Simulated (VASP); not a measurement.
Crystal: CaF2.

```
Ca F
1.0
     3.74957    0.00000    0.00000
     0.00000    3.74957    0.00000
     0.00000    0.00000    3.02289
Ca F
1 2
Cartesian
  0.0000 0.0000 1.5114
  1.8748 0.0000 0.0000
  0.0000 1.8748 0.0000
```

The cell comes from a database or a generator and needn't be the stable form of this composition.

```yaml
Program: VASP 6.6.1
Task: relaxation of cell and atoms
Functional: r2SCAN
Potentials_or_basis: VASP PAW PBE potentials, release 64 (Ca_sv, F)
Cutoff: 600 eV
k_mesh: 7 × 7 × 9
Occupations: fermi-dirac, width 0.05 eV
Spin: no spin polarisation
```

At the start: pressure -3.0 GPa; volume 14.17 Å³/atom.

Question: Where does the relaxation end?

Answer: Over 10 steps the energy falls by 5.2 meV/atom and the volume is 13.64 Å³/atom (-3.7 %); space group P4/mmm (No. 123, to 0.05 Å).

Step by step:
| step | energy change (eV) | largest force (eV/Å) | pressure (GPa) | volume (Å³) |
| --- | --- | --- | --- | --- |
| 1 | 0.0000 | 0.0000 | -3.02 | 42.50 |
| 2 | -0.0154 | 0.0000 | 0.10 | 40.88 |
| 3 | -0.0155 | 0.0000 | 0.00 | 40.93 |
| 4 | -0.0155 | 0.0000 | -0.07 | 40.96 |
| 5 | -0.0155 | 0.0000 | -0.06 | 40.95 |
| 6 | -0.0155 | 0.0000 | -0.06 | 40.95 |
| 7 | -0.0155 | 0.0000 | -0.06 | 40.95 |
| 8 | -0.0155 | 0.0000 | -0.06 | 40.95 |
| 9 | -0.0155 | 0.0000 | -0.06 | 40.95 |
| 10 | -0.0155 | 0.0000 | 0.01 | 40.92 |

Final structure:
```yaml
crystal:
  lattice:
    - [3.70182, 0.00000, 0.00000]
    - [0.00000, 3.70182, 0.00000]
    - [0.00000, 0.00000, 2.98606]
  atoms:
    - { symbol: Ca, position: [0.00000, 0.00000, 0.50000] }
    - { symbol: F, position: [0.50000, 0.00000, 0.00000] }
    - { symbol: F, position: [0.00000, 0.50000, 0.00000] }
```

Caveat: the PAW data sets were made with another functional, which shifts forces and pressure a little.

Run time: the r2SCAN cell relaxation behind this (3 atoms in its input) took 6.8 min of wall time on one MPI rank of Intel Xeon 6975P-C (Granite Rapids). Launch command: `mpirun -np 1 vasp_std > vasp.out`. The host was shared, so the time is rough.
